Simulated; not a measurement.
# A film clamped to a substrate in Na2Te

Computed with DFT PBE, scalar-relativistic, plane waves, PAW. Cutoff 420 eV, Γ-centred 6×6×6 k-points, Gaussian smearing of 0.05 eV. No spin polarisation. Energies are free energies at this smearing, counted from the undisturbed cell; pressure is positive in compression.

Reference structure (as given, not relaxed at this level; it stands at 0.1 GPa, and it needn't be the usual structure):

```yaml
crystal:
  lattice:
    - [0.00000, 3.65700, 3.65700]
    - [3.65700, 0.00000, 3.65700]
    - [3.65700, 3.65700, 0.00000]
  atoms:
    - { symbol: Na, position: [0.25000, 0.25000, 0.25000] }
    - { symbol: Na, position: [0.75000, 0.75000, 0.75000] }
    - { symbol: Te, position: [0.00000, 0.00000, 0.00000] }
```

The cell (3 atoms, V0 = 97.81 Å³) is strained by p along both x and y and by q along z, fractional coordinates fixed. τp = (1/V0) ∂E/∂p = (σxx + σyy)(1 + p)(1 + q) and τq = (1/V0) ∂E/∂q = σzz(1 + p)², with tension positive.

| p | q | ΔE (meV/atom) | τp (GPa) | τq (GPa) |
| --- | --- | --- | --- | --- |
| 0.000 | 0.000 | 0.00 | -0.28 | -0.14 |
| -0.040 | 0.000 | 18.68 | -4.48 | -1.35 |
| 0.040 | 0.000 | 11.61 | 3.00 | 0.70 |
| 0.000 | -0.040 | 6.83 | -1.40 | -1.56 |
| 0.000 | 0.040 | 4.14 | 0.63 | 1.14 |

Task: Get the second derivatives of the energy density.

Result: Central differences give A = ∂τp/∂p = 93 GPa (C11 + C22 + 2 C12), C = ∂τq/∂q = 34 GPa (C33) and the cross term B = ∂τq/∂p = 25.6 GPa (C13 + C23); ∂τp/∂q = 25.3 GPa must equal B, and any difference shows higher-order terms. Steps this large leave an error of some per cent of A or C in all of these, which can swamp a small B. The ions are clamped. In a cubic crystal C11 = C = 34, C12 = B/2 = 12.8 GPa and A should be 2(C11 + C12) = 93 GPa; the bulk modulus is (C11 + 2 C12)/3 = 19.8 GPa.

Task: A film of this crystal grows with z along the normal on a substrate that imposes p. How does its thickness respond, and what does the misfit cost?

Result: Count p and q from the stress-free cell. A free surface needs τq = 0, so q = −(B/C) p = -0.76 p. The energy density left is (A − B²/C) p²/2 = M p², with the biaxial modulus M = 37 GPa; a misfit of 1 % costs 0.75 meV/atom, against 0.95 meV/atom if the thickness were held.

Timing: 19 of the runs behind this (PBE single point; inputs of 3 atoms) took 1.7 to 4 s of wall time each (median 3.3 s), on one thread (processor not recorded). Launch command: `dft run input.yaml --threads 1 --pin off --max-ram 1228MiB --backend cpu --events-out ev --progress --plain --runs-dir out`. The program was a development build.
